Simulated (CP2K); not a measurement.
**CaS (Oldhamite) under changes of volume**

One of the cells (22.979 Å³/atom); the others are scaled copies at fixed shape and fractional positions:

```
Ca S
1.0
     4.02061    0.00000    0.00000
     2.01030    3.48195    0.00000
     2.01030    1.16065    3.28281
Ca S
1 1
Direct
  0.00000 0.00000 0.00000
  0.50000 0.50000 0.50000
```

* Program: CP2K 2026.2
* Functional: PBEsol
* Potentials or basis: POTENTIAL_UZH Ca GTH-PBE-q10, S GTH-PBE-q6; TZVP-MOLOPT-PBE-GTH basis
* Density cutoff: 6123 eV
* k mesh: 8 × 8 × 8
* Occupations: fermi-dirac, width 0.05 eV
* Spin: no spin polarisation

| volume (Å³/atom) | energy over the lowest point (meV/atom) | pressure (GPa) | gap on the mesh (eV) |
| --- | --- | --- | --- |
| 21.600 | ? | ? | ? |
| 22.060 | 2.70 | 1.6 | 2.38 |
| 22.519 | 0.00 | 0.3 | 2.44 |
| 22.979 | 0.91 | -0.9 | 2.49 |
| 23.439 | 5.07 | -2.0 | 2.54 |
| 23.898 | 12.15 | -2.9 | 2.58 |
| 24.358 | 21.87 | -3.8 | 2.62 |

Problem. What does the run at 21.600 Å³/atom give?

Solution. Energy over the lowest point 9.40 meV/atom; pressure 3.1 GPa; gap on the mesh 2.32 eV.

Worked out: A Birch-Murnaghan fit of order 3 (a polynomial in V^(-2/3)) to the other rows has its minimum at 22.63 Å³/atom with B0 = V·E''(V) = 60 GPa and B' = 4.2. It gives 9.43 meV/atom at 21.600 Å³/atom, against the run's 9.40, and -dE/dV = 3.1 GPa, against 3.1. A straight line through the other rows of the gap, of slope 2.41 eV per unit of ln V, extrapolates to 2.34 eV, against the run's 2.32.

Energies are extrapolated to zero smearing.

Caveats: the potentials were made for another functional, which shifts forces and pressure; the basis of atomic orbitals isn't converged, which shifts pressures, moduli and gaps.

A mesh can miss the band edges.

Timing: 7 timed runs behind this (PBEsol single point; inputs of 2 atoms) took 18 to 23 s of wall time each (median 21 s), on one thread of Arm Neoverse V1. Launch command: `OMP_NUM_THREADS=1 cp2k.psmp -i cas_eos.inp -o cas_eos.out`. The hosts were shared with other jobs.
